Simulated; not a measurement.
# CsO (Immm): equation of state

An exercise on one series of results from a longer session: the logs are not shown, and one member is left open.

Program: an electronic-structure code. Level of theory: DFT PBE, scalar-relativistic, plane waves, PAW. These are calculated values, not measurements.

1 further run of the same task is left out (it didn't finish). Runs told in other sessions of the task aren't counted.

### Starting point

It takes space group Immm (No. 71, orthorhombic). The conventional cell has a = 4.378 Å, b = 6.587 Å, c = 7.643 Å, α = 90.00°, β = 90.00°, γ = 90.00°. Cs (site symmetry mm2) has 6 O at 2.97 to 3.21 Å in its first shell of neighbours. Around O (site symmetry m2m) lie 1 O at 1.51 Å.

Coordinates:

```cif
data_structure
_symmetry_space_group_name_H-M 'P 1'
_symmetry_Int_Tables_number 1
_cell_length_a 5.4993
_cell_length_b 5.4993
_cell_length_c 5.4993
_cell_angle_alpha 133.092
_cell_angle_beta 106.417
_cell_angle_gamma 91.960
_cell_volume 110.19
loop_
_atom_site_label
_atom_site_type_symbol
_atom_site_fract_x
_atom_site_fract_y
_atom_site_fract_z
_atom_site_occupancy
Cs1 Cs 0.25710 0.25710 0.00000 1
Cs2 Cs 0.74290 0.74290 0.00000 1
O1 O 0.61455 0.00000 0.61455 1
O2 O 0.38545 0.00000 0.38545 1
```

This cell comes from an earlier session at PBE: 27.549 Å³/atom at 0.01 GPa, on a 10×10×10 mesh.

Volume factors to run: 0.980, 1.020, 0.960, 1.040.

The first run:

input.yaml

```yaml
crystal:
  lattice:
    - [-2.1740813006, 3.2714573899, 3.7958438602]
    - [2.1740813006, -3.2714573899, 3.7958438602]
    - [2.1740813006, 3.2714573899, -3.7958438602]
  atoms:
    - { symbol: Cs, position: [0.2571011124, 0.2571011124, 0.0] }
    - { symbol: Cs, position: [0.7428988876, 0.7428988876, 0.0] }
    - { symbol: O, position: [0.6145541855, 0.0, 0.6145541855] }
    - { symbol: O, position: [0.3854458145, 0.0, 0.3854458145] }
basis:
  ecutwfc: 420
  ecutrho_ratio: 4
kpoints:
  mp_grid: { grid: [10, 10, 10] }
hamiltonian:
  xc: pbe
scf:
  occupations: { method: gaussian, width: 0.05 }
output:
  forces: true
  stress: true
  eigenvalues: true
relax:
  f_tol: 0.01
  max_steps: 40
  cell: { stress_tol: 0.1, fix: [volume] }
```

Started as:

```
$ dft run input.yaml --threads 2 --pin off --max-ram 2662MiB --backend cpu --events-out ev --progress --plain --runs-dir out
```

Among the steps run: At 0.980 of the relaxed volume; Volume × 1.020; Scaling the volume by 0.960; Scaling the volume by 1.040.

One table of the session follows, with a row left open; its other results are not shown here.

It belongs to the step «The fit». 

| volume (Å³/atom) | energy (meV/atom) | pressure (GPa) | gap (eV) |
| --- | --- | --- | --- |
| 26.447 | 2.97 | 0.90 | 1.76 |
| 26.998 | ? | ? | ? |
| 27.549 | 0.00 | 0.01 | 1.68 |
| 28.100 | 0.59 | -0.33 | 1.64 |
| 28.651 | 2.30 | -0.62 | 1.60 |

Estimate the missing values for volume (Å³/atom) = 26.998.

Worked estimate for «energy (meV/atom)». A straight line through the neighbours (26.447, 2.97) and (27.549, 0.00) gives 2.97 + (0.00 − 2.97) × (26.998 − 26.447) / (27.549 − 26.447) = 1.48; a parabola fitted to 3 rows on both sides gives 0.79.

The run gave: energy (meV/atom): 0.74; pressure (GPa): 0.42; gap (eV): 1.72. In «energy (meV/atom)» the line misses by +0.74 and the parabola by +0.05.

Wall time of the runs with 4 atoms in the input, where recorded: PBE fixed-volume relaxation (4 runs), 52 to 59 s each; PBE single point, 60 s. They ran on 2 threads of Arm Neoverse V2. Each time covers all that its run computed. The hosts were shared, so the times are rough. The program was a development build.
